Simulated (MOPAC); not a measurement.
**ZnCdSe2 at PM7: moving one setting at a time**

Aim: start from a run with usual settings and see what each changed setting does to the results.

Method: PM7, atoms fixed, no spin polarisation, in MOPAC 23.2.5.

**1. The system as given**

The structure is trigonal, space group P3m1 (No. 156). Conventional cell: a = 4.154 Å, b = 4.154 Å, c = 6.882 Å, α = 90.00°, β = 90.00°, γ = 120.00°. Zn (site symmetry 3m) has 4 Se at 2.45 to 2.51 Å as nearest neighbours. Cd (site symmetry 3m) is surrounded by 4 Se at 2.61 to 2.65 Å. Se (site symmetry 3m) has 3 Zn at 2.51 Å and 1 Cd at 2.65 Å as nearest neighbours. Around Se (site symmetry 3m) lie 1 Zn at 2.45 Å and 3 Cd at 2.61 Å.

Coordinates:

```
Zn Cd Se
1.0
     4.15434    0.00000    0.00000
    -2.07717    3.59777    0.00000
     0.00000    0.00000    6.88218
Zn Cd Se
1 1 2
Direct
  0.00000 0.00000 0.00062
  0.66667 0.33333 0.49363
  0.66667 0.33333 0.10916
  0.00000 0.00000 0.64458
```

The structure type (database structure) is imposed and need not be the compound's stable one.

**2. The reference run**

The gap of PM6 and PM7 is a difference of Hartree-Fock-like orbital energies, with no screening; it often comes out too large, and it hangs on the parameters.

File run.mop:

```
PM7 1SCF GRADIENTS AUX(PRECISION=6) THREADS=1
crystal as a cluster of 3x3x2 conventional cells

Zn 0.000000 1 0.000000 1 0.004281 1
Cd 2.077171 1 1.199255 1 3.397281 1
Se 2.077171 1 1.199255 1 0.751276 1
Se 0.000000 1 0.000000 1 4.436129 1
Zn 0.000000 1 0.000000 1 6.886465 1
Cd 2.077171 1 1.199255 1 10.279466 1
Se 2.077171 1 1.199255 1 7.633460 1
Se 0.000000 1 0.000000 1 11.318314 1
Zn -2.077171 1 3.597766 1 0.004281 1
Cd 0.000000 1 4.797022 1 3.397281 1
Se 0.000000 1 4.797022 1 0.751276 1
Se -2.077171 1 3.597766 1 4.436129 1
Zn -2.077171 1 3.597766 1 6.886465 1
Cd 0.000000 1 4.797022 1 10.279466 1
Se 0.000000 1 4.797022 1 7.633460 1
Se -2.077171 1 3.597766 1 11.318314 1
Zn 8.308685 1 7.195532 1 0.004281 1
Cd -2.077171 1 8.394788 1 3.397281 1
Se -2.077171 1 8.394788 1 0.751276 1
Se 8.308685 1 7.195532 1 4.436129 1
Zn 8.308685 1 7.195532 1 6.886465 1
Cd -2.077171 1 8.394788 1 10.279466 1
Se -2.077171 1 8.394788 1 7.633460 1
Se 8.308685 1 7.195532 1 11.318314 1
Zn 4.154342 1 0.000000 1 0.004281 1
Cd 6.231514 1 1.199255 1 3.397281 1
Se 6.231514 1 1.199255 1 0.751276 1
Se 4.154342 1 0.000000 1 4.436129 1
Zn 4.154342 1 0.000000 1 6.886465 1
Cd 6.231514 1 1.199255 1 10.279466 1
Se 6.231514 1 1.199255 1 7.633460 1
Se 4.154342 1 0.000000 1 11.318314 1
Zn 2.077171 1 3.597766 1 0.004281 1
Cd 4.154342 1 4.797022 1 3.397281 1
Se 4.154342 1 4.797022 1 0.751276 1
Se 2.077171 1 3.597766 1 4.436129 1
Zn 2.077171 1 3.597766 1 6.886465 1
Cd 4.154342 1 4.797022 1 10.279466 1
Se 4.154342 1 4.797022 1 7.633460 1
Se 2.077171 1 3.597766 1 11.318314 1
Zn 0.000000 1 7.195532 1 0.004281 1
Cd 2.077171 1 8.394788 1 3.397281 1
Se 2.077171 1 8.394788 1 0.751276 1
Se 0.000000 1 7.195532 1 4.436129 1
Zn 0.000000 1 7.195532 1 6.886465 1
Cd 2.077171 1 8.394788 1 10.279466 1
Se 2.077171 1 8.394788 1 7.633460 1
Se 0.000000 1 7.195532 1 11.318314 1
Zn 8.308685 1 0.000000 1 0.004281 1
Cd 10.385856 1 1.199255 1 3.397281 1
Se 10.385856 1 1.199255 1 0.751276 1
Se 8.308685 1 0.000000 1 4.436129 1
Zn 8.308685 1 0.000000 1 6.886465 1
Cd 10.385856 1 1.199255 1 10.279466 1
Se 10.385856 1 1.199255 1 7.633460 1
Se 8.308685 1 0.000000 1 11.318314 1
Zn 6.231514 1 3.597766 1 0.004281 1
Cd 8.308685 1 4.797022 1 3.397281 1
Se 8.308685 1 4.797022 1 0.751276 1
Se 6.231514 1 3.597766 1 4.436129 1
Zn 6.231514 1 3.597766 1 6.886465 1
Cd 8.308685 1 4.797022 1 10.279466 1
Se 8.308685 1 4.797022 1 7.633460 1
Se 6.231514 1 3.597766 1 11.318314 1
Zn 4.154342 1 7.195532 1 0.004281 1
Cd 6.231514 1 8.394788 1 3.397281 1
Se 6.231514 1 8.394788 1 0.751276 1
Se 4.154342 1 7.195532 1 4.436129 1
Zn 4.154342 1 7.195532 1 6.886465 1
Cd 6.231514 1 8.394788 1 10.279466 1
Se 6.231514 1 8.394788 1 7.633460 1
Se 4.154342 1 7.195532 1 11.318314 1
Tv 12.463027 1 0.000000 1 0.000000 1
Tv -6.231514 1 10.793298 1 0.000000 1
Tv 0.000000 1 0.000000 1 13.764369 1
```

The run is started by

```bash
> mopac run.mop
```

The log of the run, shortened:

```text
[...]
           Empirical Formula: Zn18 Cd18 Se36  =    72 atoms
[...]
     SCF FIELD WAS ACHIEVED
[...]
                                                       MOPAC v23.2.5 Linux
          FINAL HEAT OF FORMATION =      -1844.04235 KCAL/MOL =   -7715.47320 KJ/MOL
          H.o.F. per unit cell    =       -102.44680 KCAL, for 18 unit cells, unit cell = Zn1 Cd1 Se2
          GRADIENT NORM           =        437.88448          =       51.60518 PER ATOM
          IONIZATION POTENTIAL    =          8.621199 EV
          HOMO LUMO ENERGIES (EV) =         -8.621 -6.168
          NO. OF FILLED LEVELS    =        144
          MOLECULAR WEIGHT        =       6042.7800         POINT GROUP:  C1
          VOLUME OF UNIT CELL     =       1851.544 CUBIC ANGSTROMS
          DENSITY                 =          5.419 GRAMS/CC
                              A   =         12.463 ANGSTROMS
                              B   =         12.463 ANGSTROMS
                              C   =         13.764 ANGSTROMS
[...]
                             CARTESIAN COORDINATES
   1   Zn        0.000000000     0.000000000     0.004281000
   2   Cd        2.077171000     1.199255000     3.397281000
   3   Se        2.077171000     1.199255000     0.751276000
   4   Se        0.000000000     0.000000000     4.436129000
   5   Zn        0.000000000     0.000000000     6.886465000
   6   Cd        2.077171000     1.199255000    10.279466000
   7   Se        2.077171000     1.199255000     7.633460000
   8   Se        0.000000000     0.000000000    11.318314000
   9   Zn       -2.077171000     3.597766000     0.004281000
  10   Cd        0.000000000     4.797022000     3.397281000
  11   Se        0.000000000     4.797022000     0.751276000
  12   Se       -2.077171000     3.597766000     4.436129000
  13   Zn       -2.077171000     3.597766000     6.886465000
[...]
              NET ATOMIC CHARGES AND DIPOLE CONTRIBUTIONS
  ATOM NO.   TYPE          CHARGE      No. of ELECS.   s-Pop       p-Pop
    1         Zn           0.808338        1.1917     0.98919     0.20247
    2         Cd           0.208110        1.7919     0.74918     1.04271
    3         Se          -0.605767        6.6058     1.90104     4.70472
    4         Se          -0.410671        6.4107     1.85903     4.55164
    5         Zn           0.808338        1.1917     0.98919     0.20247
    6         Cd           0.208110        1.7919     0.74918     1.04271
    7         Se          -0.605767        6.6058     1.90104     4.70472
    8         Se          -0.410671        6.4107     1.85903     4.55164
    9         Zn           0.808338        1.1917     0.98919     0.20247
   10         Cd           0.208115        1.7919     0.74918     1.04271
   11         Se          -0.605770        6.6058     1.90104     4.70473
   12         Se          -0.410689        6.4107     1.85902     4.55166
[...]
 * JOB ENDED NORMALLY *
[...]
```

Wall time 6 s (1 thread of Arm Neoverse V2, shared host); peak memory 0.025 GiB.

Gap 2.45 eV. The 72 atoms of the cluster fold only a few k-points onto the zone centre, so gap and energy may not be converged in the cluster's size.

**3. Change: CUTOFP = 10**

run.mop, as its differences from that of step 2:

```diff
@@ -1,2 +1,2 @@
-PM7 1SCF GRADIENTS AUX(PRECISION=6) THREADS=1
+PM7 1SCF CUTOFP=10 GRADIENTS AUX(PRECISION=6) THREADS=1
 crystal as a cluster of 3x3x2 conventional cells
```

The run is started by

```bash
> mopac run.mop
```

The log of the run, shortened:

```text
[...]
           Empirical Formula: Zn18 Cd18 Se36  =    72 atoms
[...]
     SCF FIELD WAS ACHIEVED
[...]
                                                       MOPAC v23.2.5 Linux
          FINAL HEAT OF FORMATION =      -1866.77632 KCAL/MOL =   -7810.59212 KJ/MOL
          H.o.F. per unit cell    =       -103.70980 KCAL, for 18 unit cells, unit cell = Zn1 Cd1 Se2
          GRADIENT NORM           =        426.82121          =       50.30136 PER ATOM
          IONIZATION POTENTIAL    =          8.610950 EV
          HOMO LUMO ENERGIES (EV) =         -8.611 -6.180
          NO. OF FILLED LEVELS    =        144
          MOLECULAR WEIGHT        =       6042.7800         POINT GROUP:  C1
          VOLUME OF UNIT CELL     =       1851.544 CUBIC ANGSTROMS
          DENSITY                 =          5.419 GRAMS/CC
                              A   =         12.463 ANGSTROMS
                              B   =         12.463 ANGSTROMS
                              C   =         13.764 ANGSTROMS
[...]
              NET ATOMIC CHARGES AND DIPOLE CONTRIBUTIONS
  ATOM NO.   TYPE          CHARGE      No. of ELECS.   s-Pop       p-Pop
    1         Zn           0.820078        1.1799     0.98105     0.19887
    2         Cd           0.200662        1.7993     0.75354     1.04580
    3         Se          -0.592073        6.5921     1.89920     4.69287
    4         Se          -0.428659        6.4287     1.86015     4.56851
    5         Zn           0.820078        1.1799     0.98105     0.19887
    6         Cd           0.200662        1.7993     0.75354     1.04580
    7         Se          -0.592073        6.5921     1.89920     4.69287
    8         Se          -0.428659        6.4287     1.86015     4.56851
    9         Zn           0.820078        1.1799     0.98106     0.19887
   10         Cd           0.200667        1.7993     0.75353     1.04580
   11         Se          -0.592077        6.5921     1.89920     4.69288
   12         Se          -0.428675        6.4287     1.86015     4.56853
[...]
 * JOB ENDED NORMALLY *
[...]
```

It took 5.4 s on 1 thread of Arm Neoverse V2, shared host; peak memory 0.021 GiB.

Against the reference run the gap moves by -0.02 eV and the energy by -13.7 meV/atom.

**4. Change: CUTOFP = 40**

run.mop, as its differences from that of step 3:

```diff
@@ -1,2 +1,2 @@
-PM7 1SCF CUTOFP=10 GRADIENTS AUX(PRECISION=6) THREADS=1
+PM7 1SCF CUTOFP=40 GRADIENTS AUX(PRECISION=6) THREADS=1
 crystal as a cluster of 3x3x2 conventional cells
```

The run is started by

```bash
> mopac run.mop
```

The log of the run, shortened:

```text
[...]
           Empirical Formula: Zn18 Cd18 Se36  =    72 atoms
[...]
     SCF FIELD WAS ACHIEVED
[...]
                                                       MOPAC v23.2.5 Linux
          FINAL HEAT OF FORMATION =      -1842.19562 KCAL/MOL =   -7707.74649 KJ/MOL
          H.o.F. per unit cell    =       -102.34420 KCAL, for 18 unit cells, unit cell = Zn1 Cd1 Se2
          GRADIENT NORM           =        441.51343          =       52.03286 PER ATOM
          IONIZATION POTENTIAL    =          8.618334 EV
          HOMO LUMO ENERGIES (EV) =         -8.618 -6.167
          NO. OF FILLED LEVELS    =        144
          MOLECULAR WEIGHT        =       6042.7800         POINT GROUP:  C1
          VOLUME OF UNIT CELL     =       1851.544 CUBIC ANGSTROMS
          DENSITY                 =          5.419 GRAMS/CC
                              A   =         12.463 ANGSTROMS
                              B   =         12.463 ANGSTROMS
                              C   =         13.764 ANGSTROMS
[...]
              NET ATOMIC CHARGES AND DIPOLE CONTRIBUTIONS
  ATOM NO.   TYPE          CHARGE      No. of ELECS.   s-Pop       p-Pop
    1         Zn           0.807330        1.1927     0.98985     0.20282
    2         Cd           0.208216        1.7918     0.74918     1.04261
    3         Se          -0.605051        6.6051     1.90109     4.70396
    4         Se          -0.410484        6.4105     1.85904     4.55145
    5         Zn           0.807330        1.1927     0.98985     0.20282
    6         Cd           0.208216        1.7918     0.74918     1.04261
    7         Se          -0.605051        6.6051     1.90109     4.70396
    8         Se          -0.410484        6.4105     1.85904     4.55145
    9         Zn           0.807329        1.1927     0.98985     0.20282
   10         Cd           0.208221        1.7918     0.74917     1.04261
   11         Se          -0.605054        6.6051     1.90109     4.70397
   12         Se          -0.410503        6.4105     1.85903     4.55147
[...]
 * JOB ENDED NORMALLY *
[...]
```

It took 6.5 s on 1 thread of Arm Neoverse V2, shared host; peak memory 0.028 GiB.

Against the reference run the gap moves by 0.00 eV and the energy by +1.1 meV/atom.

**5. Change: method = MNDO**

run.mop, as its differences from that of step 4:

```diff
@@ -1,2 +1,2 @@
-PM7 1SCF CUTOFP=40 GRADIENTS AUX(PRECISION=6) THREADS=1
+MNDO 1SCF GRADIENTS AUX(PRECISION=6) THREADS=1
 crystal as a cluster of 3x3x2 conventional cells
```

The run is started by

```bash
> mopac run.mop
```

The log of the run:

```text
[... start of the log left out ...]
    65        Zn          4.1543      7.1955      0.0043
    66        Cd          6.2315      8.3948      3.3973
    67        Se          6.2315      8.3948      0.7513
    68        Se          4.1543      7.1955      4.4361
    69        Zn          4.1543      7.1955      6.8865
    70        Cd          6.2315      8.3948     10.2795
    71        Se          6.2315      8.3948      7.6335
    72        Se          4.1543      7.1955     11.3183

 Zn: (MNDO): M.J.S. DEWAR, K.M. MERZ, ORGANOMETALLICS, 5, 1494-1496 (1986)
 Se: (MNDO): J. J. P. STEWART, J. MOL. MOD., 10, 155-164 (2004)
 DATA ARE NOT AVAILABLE FOR ELEMENT NO. 48

          SOME ELEMENTS HAVE BEEN SPECIFIED FOR WHICH
          NO PARAMETERS ARE AVAILABLE.  CALCULATION STOPPED.

          Parameters for some elements are missing

           Empirical Formula: Zn18 Cd18 Se36  =    72 atoms

 ******************************************************************************
 *                                                                            *
 *     Error and normal termination messages reported in this calculation     *
 *                                                                            *
 * Parameters for some elements are missing                                   *
 * JOB ENDED NORMALLY                                                         *
 *                                                                            *
 ******************************************************************************

 TOTAL JOB TIME:             0.00 SECONDS

 == MOPAC DONE ==
```

Wall time 0.04 s (1 thread of Arm Neoverse V2, shared host); peak memory 0.014 GiB.

The program refused the job: «Parameters for some elements are missing».

**6. Change: method = PM6-D3H4**

run.mop, as its differences from that of step 5:

```diff
@@ -1,2 +1,2 @@
-MNDO 1SCF GRADIENTS AUX(PRECISION=6) THREADS=1
+PM6-D3H4 1SCF GRADIENTS AUX(PRECISION=6) THREADS=1
 crystal as a cluster of 3x3x2 conventional cells
```

The run is started by

```bash
> mopac run.mop
```

The log of the run, shortened:

```text
[...]
           Empirical Formula: Zn18 Cd18 Se36  =    72 atoms
[...]
     SCF FIELD WAS ACHIEVED
[...]
                                                       MOPAC v23.2.5 Linux
          FINAL HEAT OF FORMATION =      -1924.19561 KCAL/MOL =   -8050.83444 KJ/MOL
          H.o.F. per unit cell    =       -106.89976 KCAL, for 18 unit cells, unit cell = Zn1 Cd1 Se2
          GRADIENT NORM           =        414.55647          =       48.85595 PER ATOM
          IONIZATION POTENTIAL    =          8.930833 EV
          HOMO LUMO ENERGIES (EV) =         -8.931 -6.665
          NO. OF FILLED LEVELS    =        144
          MOLECULAR WEIGHT        =       6042.7800         POINT GROUP:  C1
          VOLUME OF UNIT CELL     =       1851.544 CUBIC ANGSTROMS
          DENSITY                 =          5.419 GRAMS/CC
                              A   =         12.463 ANGSTROMS
                              B   =         12.463 ANGSTROMS
                              C   =         13.764 ANGSTROMS
[...]
              NET ATOMIC CHARGES AND DIPOLE CONTRIBUTIONS
  ATOM NO.   TYPE          CHARGE      No. of ELECS.   s-Pop       p-Pop
    1         Zn           0.290234        1.7098     1.08869     0.62107
    2         Cd           0.707672        1.2923     0.86268     0.42964
    3         Se          -0.401582        6.4016     1.98599     4.41559
    4         Se          -0.596260        6.5963     1.98618     4.61008
    5         Zn           0.290249        1.7098     1.08871     0.62104
    6         Cd           0.707673        1.2923     0.86269     0.42964
    7         Se          -0.401585        6.4016     1.98599     4.41560
    8         Se          -0.596151        6.5962     1.98618     4.60997
    9         Zn           0.290481        1.7095     1.08868     0.62084
   10         Cd           0.707630        1.2924     0.86277     0.42960
   11         Se          -0.401556        6.4016     1.98599     4.41557
   12         Se          -0.596744        6.5967     1.98618     4.61056
[...]
 * JOB ENDED NORMALLY *
[...]
```

It took 2.1 s on 1 thread of Arm Neoverse V2, shared host; peak memory 0.032 GiB.

Totals of another method or basis aren't compared here.

**7. Change: ITRY = 3**

run.mop, as its differences from that of step 6:

```diff
@@ -1,2 +1,2 @@
-PM6-D3H4 1SCF GRADIENTS AUX(PRECISION=6) THREADS=1
+PM7 1SCF ITRY=3 GRADIENTS AUX(PRECISION=6) THREADS=1
 crystal as a cluster of 3x3x2 conventional cells
```

The run is started by

```bash
> mopac run.mop
```

The log of the run:

```text
[... start of the log left out ...]
    62      Cd          8.30868500  *   4.79702200  *  10.27946600  *
    63      Se          8.30868500  *   4.79702200  *   7.63346000  *
    64      Se          6.23151400  *   3.59776600  *  11.31831400  *
    65      Zn          4.15434200  *   7.19553200  *   0.00428100  *
    66      Cd          6.23151400  *   8.39478800  *   3.39728100  *
    67      Se          6.23151400  *   8.39478800  *   0.75127600  *
    68      Se          4.15434200  *   7.19553200  *   4.43612900  *
    69      Zn          4.15434200  *   7.19553200  *   6.88646500  *
    70      Cd          6.23151400  *   8.39478800  *  10.27946600  *
    71      Se          6.23151400  *   8.39478800  *   7.63346000  *
    72      Se          4.15434200  *   7.19553200  *  11.31831400  *
    73      Tv         12.46302700  *   0.00000000  *   0.00000000  *
    74      Tv         -6.23151400  *  10.79329800  *   0.00000000  *
    75      Tv          0.00000000  *   0.00000000  *  13.76436900  *

          THE SCF CALCULATION FAILED.

          UNABLE TO ACHIEVE SELF-CONSISTENCE

 ******************************************************************************
 *                                                                            *
 *     Error and normal termination messages reported in this calculation     *
 *                                                                            *
 * THE SCF CALCULATION FAILED.                                                *
 * UNABLE TO ACHIEVE SELF-CONSISTENCE                                         *
 * JOB ENDED NORMALLY                                                         *
 *                                                                            *
 ******************************************************************************

 TOTAL JOB TIME:             0.44 SECONDS

 == MOPAC DONE ==
```

It took 0.48 s on 1 thread of Arm Neoverse V2, shared host; peak memory 0.023 GiB.

The run did not converge: «UNABLE TO ACHIEVE SELF-CONSISTENCE».

**8. Change: cluster = 1x1x1**

File run.mop:

```
PM7 1SCF GRADIENTS AUX(PRECISION=6) THREADS=1
crystal as a cluster of 1x1x1 conventional cells

Zn 0.000000 1 0.000000 1 0.004281 1
Cd 2.077171 1 1.199255 1 3.397281 1
Se 2.077171 1 1.199255 1 0.751276 1
Se 0.000000 1 0.000000 1 4.436129 1
Tv 4.154342 1 0.000000 1 0.000000 1
Tv -2.077171 1 3.597766 1 0.000000 1
Tv 0.000000 1 0.000000 1 6.882185 1
```

The run is started by

```bash
> mopac run.mop
```

The log of the run:

```text
[... start of the log left out ...]
     2        Cd          2.0772      1.1993      3.3973
     3        Se          2.0772      1.1993      0.7513
     4        Se          0.0000      0.0000      4.4361

 General Reference for PM7:
 "Optimization of Parameters for Semiempirical Methods VI: More Modifications to the
 NDDO Approximations and Re-optimization of Parameters", J. J. P. Stewart, J. Mol. Mod., 1:32, 19 (2013)

           Empirical Formula: Zn Cd Se2  =     4 atoms

          Translation vector length 1:    4.154 Angstroms
          Translation vector length 2:    4.154 Angstroms
          Translation vector length 3:    6.882 Angstroms

          Distance between faces 2 and 3 is unreasonably small: 3.598 Angstroms, min: 4.000
          Distance between faces 1 and 3 is unreasonably small: 3.598 Angstroms, min: 4.000

          One or more translation vectors are unreasonably small
          To over-ride this safety check, add keyword 'GEO-OK'

 ******************************************************************************
 *                                                                            *
 *     Error and normal termination messages reported in this calculation     *
 *                                                                            *
 * One or more translation vectors are unreasonably small                     *
 * JOB ENDED NORMALLY                                                         *
 *                                                                            *
 ******************************************************************************

 TOTAL JOB TIME:             0.00 SECONDS

 == MOPAC DONE ==
```

Run time: 0.04 s. Hardware: 1 thread of Arm Neoverse V2, shared host; peak memory 0.015 GiB.

The program refused the job.

**9. Results**

| change | ends | gap (eV) | energy (meV/atom) | pressure (GPa) | time |
| --- | --- | --- | --- | --- | --- |
| none | converged | 2.45 | 0 | – | 6 s |
| CUTOFP = 10 | converged | -0.02 | -13.7 | – | 5.4 s |
| CUTOFP = 40 | converged | 0.00 | +1.1 | – | 6.5 s |
| method = MNDO | refused | – | – | – | 0.04 s |
| method = PM6-D3H4 | converged | -0.19 | – | – | 2.1 s |
| ITRY = 3 | not converged | – | – | – | 0.48 s |
| cluster = 1x1x1 | refused | – | – | – | 0.04 s |

The first row holds values, the others changes from it. Keys are the program's: temperature in eV (tblite) or K (CP2K), cutoffs in Ry, CUTOFP in Å. Among the numerical settings, CUTOFP = 10 moves the energy most (-13.7 meV/atom). 3 of the 6 changes gave no result. The changed runs test settings; they are no properties of the crystal.
